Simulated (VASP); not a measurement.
# Be6H11 (a cell with a defect): single point with PBE

The system is Be6H11 (a cell with a defect).

```
Be H
1.0
    -2.10080    4.58641    3.89203
     2.10080   -4.58641    3.89203
     2.10080    4.58641   -3.89203
Be H
6 11
Direct
  0.14412 0.15088 0.32478
  0.81369 0.90855 0.63196
  0.64667 0.31084 0.04004
  0.31853 0.63311 0.96788
  0.71639 0.81221 0.21949
  0.21319 0.23224 0.96630
  0.29120 0.30780 0.62526
  0.70068 0.53778 0.41861
  0.69357 0.99251 0.86481
  0.19779 0.80701 0.00383
  0.87823 0.95947 0.18370
  0.76490 0.40754 0.90073
  0.55713 0.80137 0.07264
  0.05130 0.92260 0.61432
  0.17447 0.30921 0.24103
  0.30367 0.59180 0.15508
  0.40184 0.07808 0.84670
```

```
Program             : VASP 6.6.1
Task                : single point
Functional          : PBE
Potentials or basis : VASP PAW PBE potentials, release 64 (Be, H)
Cutoff              : 520 eV
k mesh              : 2 × 2 × 2
Occupations         : fermi-dirac, width 0.05 eV
Spin                : no spin polarisation
```

- Pressure: -2.1 GPa
- Largest force: 1.816 eV/Å
- Band gap on the k mesh: none (metal or under the smearing width)

Forces in eV/Å, atoms in the order of the input:
```
Be  -1.077 -0.148 -0.557
Be  -0.815  0.121 -0.299
Be   0.323  0.044 -0.251
Be   0.203  0.569  0.126
Be  -0.632  0.362  0.000
Be  -0.592  0.574  0.466
H   -0.830 -0.724 -0.025
H   -0.414 -0.269  0.142
H    0.494  0.233  0.321
H    0.788 -0.332 -0.075
H    0.380  0.667  1.646
H    0.143  0.098 -0.570
H    0.196 -0.771  0.053
H    0.782 -0.069 -0.326
H    0.384  0.060 -0.144
H    0.114 -0.161 -0.666
H    0.553 -0.253  0.158
```

Stress tensor (GPa, compression positive):
```
-4.13 -0.12 -0.49
-0.12 -2.41 -2.42
-0.49 -2.42  0.19
```

Levels at points of the mesh, in eV from the Fermi level:
```
           k point  band 7  band 8  band 9  band 10  band 11  band 12  band 13  band 14  band 15  band 16
(0.00, 0.00, 0.00)   -4.38   -3.40   -3.16    -3.14    -2.96     0.69     2.89     3.37     3.77     4.57
(0.50, 0.00, 0.00)   -4.26   -3.41   -3.13    -2.98    -2.66     0.84     2.67     3.13     3.60     4.01
(0.00, 0.50, 0.50)   -3.84   -3.73   -3.63    -2.94    -2.84     0.81     2.79     3.42     3.75     4.15
(0.00, 0.50, 0.00)   -4.50   -4.11   -3.72    -3.43    -2.96    -0.99     2.63     3.55     3.74     3.94
(0.50, 0.00, 0.50)   -4.52   -4.10   -3.63    -3.41    -3.16    -0.73     2.45     3.04     3.57     4.16
(0.50, 0.50, 0.00)   -4.53   -4.20   -3.59    -3.36    -2.91    -0.99     2.61     3.87     3.89     4.57
(0.00, 0.00, 0.50)   -4.54   -4.30   -4.08    -3.24    -3.01    -0.71     2.92     3.05     3.91     4.49
(0.50, 0.50, 0.50)   -3.74   -3.37   -3.16    -2.79    -2.73     0.89     2.80     2.99     3.60     3.99
```

Run time: 89 s on 1 thread of AMD EPYC 7R43 64-Core Processor (Zen 3), with other jobs on the host, peak memory 0.28 GiB.

Caveat: the k mesh is coarse (spacing up to 0.85 Å⁻¹), so the values aren't converged.
